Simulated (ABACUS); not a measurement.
**Zr2Au under changes of volume**

One of the cells (20.520 Å³/atom); the others are scaled copies at fixed shape and fractional positions:

```
Au Zr
1.0
    -1.63600    1.63600    5.75000
     1.63600   -1.63600    5.75000
     1.63600    1.63600   -5.75000
Au Zr
1 2
Direct
  0.00000 0.00000 0.00000
  0.66000 0.66000 0.00000
  0.34000 0.34000 0.00000
```

* Program: ABACUS 3.10.1
* Functional: PBE
* Potentials or basis: PseudoDojo NC SR 0.4.1 PBE standard
* Cutoff: 1034 eV
* Density cutoff: 4136 eV
* Basis: plane waves
* k mesh: 11 × 11 × 11
* Occupations: fermi-dirac, width 0.05 eV
* Spin: no spin polarisation

```csv
volume (Å³/atom),energy over the lowest point (meV/atom),pressure (GPa),largest force (eV/Å)
19.289,86.48,14.9,0.136
19.699,53.05,11.3,0.112
20.109,28.51,8.0,0.093
20.520,?,?,?
20.930,2.72,2.3,0.066
21.341,0.00,-0.1,0.057
21.751,3.21,-2.3,0.051
```

Question: What does the run at 20.520 Å³/atom give?

Answer: Energy over the lowest point 11.98 meV/atom; pressure 5.0 GPa; largest force 0.077 eV/Å.

Worked out: A Birch-Murnaghan fit of order 3 (a polynomial in V^(-2/3)) to the other rows has its minimum at 21.32 Å³/atom with B0 = V·E''(V) = 121 GPa and B' = 4.3 at fixed shape and positions, which overstates the stiffness. It gives 11.97 meV/atom at 20.520 Å³/atom, against the run's 11.98, and -dE/dV = 5.0 GPa, against 5.0.

Energies are extrapolated to zero smearing.

Caveats: there are fewer bands than atomic start orbitals, so a level may be missed at k points of high symmetry.

Time and hardware: 7 timed runs behind this (PBE equation of state; inputs of 3 atoms) took 1.9 to 3.6 min of wall time each (median 2.9 min), on 4 MPI ranks of Intel Xeon Platinum 8488C (Sapphire Rapids). Launch command: `OMP_NUM_THREADS=1 mpirun -np 4 abacus > log`. The hosts were shared with other jobs, which can slow a run.
